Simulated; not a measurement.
## ZnSe: strain and displacement

```yaml
crystal:
  lattice:
    - [0.00000, 2.83380, 2.83380]
    - [2.83380, 0.00000, 2.83380]
    - [2.83380, 2.83380, 0.00000]
  atoms:
    - { symbol: Zn, position: [0.00000, 0.00000, 0.00000] }
    - { symbol: Se, position: [0.75000, 0.75000, 0.75000] }
```

Atom numbers follow the list: Zn1, Se2.

The cell comes from COD entry 9008857, which wasn't checked; take it as a given geometry.

Method: DFT, LDA, all-electron PAW with datasets made for the crystal, scalar-relativistic.

Settings: a Γ-centred 8×8×8 k mesh, Fermi–Dirac smearing of 0.03 eV, cutoff 220 eV (chosen by the program for this cell), no spin polarisation.

The unchanged cell is at -3.38 GPa.

Semilocal functionals give too small gaps.

x, y and z are the Cartesian axes of the cell as listed; fractional coordinates follow a strain, and an engineering shear is twice the off-diagonal strain component.

Vzz stands for the principal value of largest size of the field-gradient tensor, whatever its axis.

(1) With this change (equal xy, yz and zx engineering shear strains of -3 %), what becomes of the energy and stress and forces and field gradients and gap?

(2) With this change (equal xy, yz and zx engineering shear strains of -1 %), what becomes of the energy and stress and forces and field gradients and gap?

With equal xy, yz and zx engineering shear strains of +2 %: energy change +4 meV/atom; stress change (xx, yy, zz, yz, xz, xy) 0.11, 0.11, 0.11, -1.03, -1.03, -1.03 GPa, compression positive; change of the force on Zn1 (-0.075, -0.075, -0.075) eV/Å; Vzz in 10²¹ V/m²: Zn1 0 → 1.12 (η = 0.00), Se2 0 → 1.32 (η = 0.00); gap on the k mesh 1.03 → 0.99 eV.

(3) With this change (equal xy, yz and zx engineering shear strains of -2 %), what becomes of the energy and stress and forces and field gradients and gap?

(4) With this change (equal xy, yz and zx engineering shear strains of +1 %), what becomes of the energy and stress and forces and field gradients and gap?

(5) With this change (equal xy, yz and zx engineering shear strains of +3 %), what becomes of the energy and stress and forces and field gradients and gap?

Answers

(1) Energy change +11 meV/atom; stress change (xx, yy, zz, yz, xz, xy) 0.27, 0.27, 0.27, 1.75, 1.75, 1.75 GPa, compression positive; change of the force on Zn1 (0.167, 0.167, 0.167) eV/Å; Vzz in 10²¹ V/m²: Zn1 0 → -1.68 (η = 0.00), Se2 0 → -1.96 (η = 0.00); gap on the k mesh 1.03 → 0.96 eV.

(2) Energy change +1 meV/atom; stress change (xx, yy, zz, yz, xz, xy) 0.03, 0.03, 0.03, 0.55, 0.55, 0.55 GPa, compression positive; change of the force on Zn1 (0.048, 0.048, 0.048) eV/Å; Vzz in 10²¹ V/m²: Zn1 0 → -0.56 (η = 0.00), Se2 0 → -0.65 (η = 0.00); gap on the k mesh 1.03 → 1.00 eV.

(3) Energy change +5 meV/atom; stress change (xx, yy, zz, yz, xz, xy) 0.12, 0.12, 0.12, 1.14, 1.14, 1.14 GPa, compression positive; change of the force on Zn1 (0.103, 0.103, 0.103) eV/Å; Vzz in 10²¹ V/m²: Zn1 0 → -1.12 (η = 0.00), Se2 0 → -1.31 (η = 0.00); gap on the k mesh 1.03 → 0.98 eV.

(4) Energy change +1 meV/atom; stress change (xx, yy, zz, yz, xz, xy) 0.03, 0.03, 0.03, -0.53, -0.53, -0.53 GPa, compression positive; change of the force on Zn1 (-0.041, -0.041, -0.041) eV/Å; Vzz in 10²¹ V/m²: Zn1 0 → 0.56 (η = 0.00), Se2 0 → 0.66 (η = 0.00); gap on the k mesh 1.03 → 1.01 eV.

(5) Energy change +9 meV/atom; stress change (xx, yy, zz, yz, xz, xy) 0.24, 0.24, 0.24, -1.51, -1.51, -1.51 GPa, compression positive; change of the force on Zn1 (-0.104, -0.104, -0.104) eV/Å; Vzz in 10²¹ V/m²: Zn1 0 → 1.68 (η = 0.00), Se2 0 → 1.99 (η = 0.00); gap on the k mesh 1.03 → 0.97 eV.

Timing: 7 timed runs behind this (inputs of 2 atoms) took 9 to 30 s of wall time each (median 19 s), on one thread of various Arm Neoverse and Intel Xeon processors. Launch command: `dft run input.yaml --threads 1 --pin off --max-ram 3072MiB --backend cpu --events-out ev --progress --plain --runs-dir out`. The hosts were shared, and the program was a development build.
